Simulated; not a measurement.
What does the program print for the nuclei with this input?

The cell is a computed structure from the Materials Project (it need not be an observed phase), taken as it stands.

```yaml
crystal:
  lattice:
    - [2.7157307814, 1.5679278977, 5.09572171]
    - [-2.7157307814, 1.5679278977, 5.09572171]
    - [0.0, -3.1358557954, 5.09572171]
  atoms:
    - { symbol: Li, position: [0.50384526, 0.2344597, 0.89691245] }
    - { symbol: Li, position: [0.7655403, 0.10308755, 0.49615474] }
    - { symbol: Li, position: [0.10308755, 0.49615474, 0.7655403] }
    - { symbol: Li, position: [0.65552003, 0.65552003, 0.65552003] }
    - { symbol: Li, position: [0.34447997, 0.34447997, 0.34447997] }
    - { symbol: Li, position: [0.89691245, 0.50384526, 0.2344597] }
    - { symbol: Li, position: [0.2344597, 0.89691245, 0.50384526] }
    - { symbol: Li, position: [0.49615474, 0.7655403, 0.10308755] }
    - { symbol: Hf, position: [0.0, 0.0, 0.0] }
    - { symbol: O, position: [0.38564419, 0.09237896, 0.76513907] }
    - { symbol: O, position: [0.90762104, 0.23486093, 0.61435581] }
    - { symbol: O, position: [0.23486093, 0.61435581, 0.90762104] }
    - { symbol: O, position: [0.76513907, 0.38564419, 0.09237896] }
    - { symbol: O, position: [0.09237896, 0.76513907, 0.38564419] }
    - { symbol: O, position: [0.61435581, 0.90762104, 0.23486093] }
kpoints:
  mp_grid: { grid: [5, 5, 5] }
scf:
  occupations: { method: fermi_dirac, width: 0.02 }
hamiltonian:
  xc: pbe
  pseudopotentials: { kind: paw }
output:
  forces: true
  stress: true
  populations: true
  efg:
    quadrupole_moments_barn: { Li: -0.0401, Hf: 3.365, O: -0.02558 }
    contact_densities: true
  write_density: true
  write_potential: true
  elf: true
  volumetric_format: npy
```

```sh
dft run input.yaml --threads 1 --pin off --max-ram 2560MiB --backend cpu --events-out ev --progress --plain --runs-dir out
```

Of the output, the block on the nuclei alone is shown; the set-up, the SCF iterations, energies, forces and stress are cut. One atom of each set with nearly equal values is shown.

```
--- PAW observables at the nuclei: V_zz in 10²¹ V/m², potentials from the cell's mean, atoms counted from 1 ---
  atom   1  Li V_zz =    -0.130766   η = 0.1309   by run symmetry: allowed   C_q = +0.1268 MHz
            electrostatic potential = -170.496213 V   contact ρ = 94.775109 e/Å³
  atom   4  Li V_zz =    +0.080753   η = 0.0000   by run symmetry: allowed   C_q = -0.0783 MHz
            electrostatic potential = -169.531912 V   contact ρ = 94.432307 e/Å³
  atom   9  Hf V_zz =    -5.565549   η = 0.0000   by run symmetry: allowed   C_q = -452.8428 MHz
            electrostatic potential = -14172.005730 V   contact ρ = 7528605.938005 e/Å³
  atom  10  O  V_zz =    -1.044237   η = 0.6878   by run symmetry: allowed   C_q = +0.6459 MHz
            electrostatic potential = -622.392171 V   contact ρ = 2155.538894 e/Å³
```

The run took 14 s of wall time (14 s of CPU time) and 0.53 GiB at its peak, on 1 thread of Arm Neoverse V2 (aarch64; 8 cores open to the job, memory cap 2.5 GiB, no GPU), a shared host with a load of 0.4 a core.

At this cell the principal stresses reach 5 GPa in size with PBE, which can matter for small gradients. The largest force is 0.3 eV/Å, so the atoms aren't at the calculated equilibrium and relaxing them would move these values. Without spin–orbit coupling the gradients at and beside Hf can be off by some per cent, at some sites by more. With these PAW files V_zz is typically within 2 to 3 % of all-electron values, but misses above 10 % occur on Li.
